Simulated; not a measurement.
Input and command of a calculation (plane waves; scalar-relativistic PAW potentials unless the input names others):

```yaml
crystal:
  lattice:
    - [5.3833303039, 0.0, 0.0]
    - [-2.691665152, 4.6621008002, 0.0]
    - [0.0, 0.0, 4.4367435771]
  atoms:
    - { symbol: Ca, position: [0.0, 0.0, 0.0] }
    - { symbol: Pt, position: [0.3333333333, 0.6666666667, 0.0] }
    - { symbol: Pt, position: [0.6666666667, 0.3333333333, 0.0] }
    - { symbol: Pt, position: [0.5, 0.0, 0.5] }
    - { symbol: Pt, position: [0.5, 0.5, 0.5] }
    - { symbol: Pt, position: [0.0, 0.5, 0.5] }
basis:
  ecutwfc: 420
kpoints:
  mp_grid: { grid: [12, 12, 8] }
hamiltonian:
  xc: pbe
scf:
  max_iter: 60
output:
  forces: true
  eigenvalues: true
  stress: true
```

```bash
dft run input.yaml --threads 1 --pin off --max-ram 2560MiB --backend cpu --events-out ev --progress --plain --runs-dir out
```

**Question.** Will this input run?

**Answer.** The program refuses it, because of no occupation method (scf.occupations: {"method": "gaussian", "width": 0.1} → not typed). With the sound run's settings it is accepted.

Abridged log:
```
Error: YAML parse error: `scf.occupations.method` is required: fixed only where the cell keeps a band gap throughout the run, explicit beside scf.occupations.values (under evaluate: without them), else a smearing such as fermi_dirac (scf.occupations.width is optional; its entry in the input reference gives the default)
```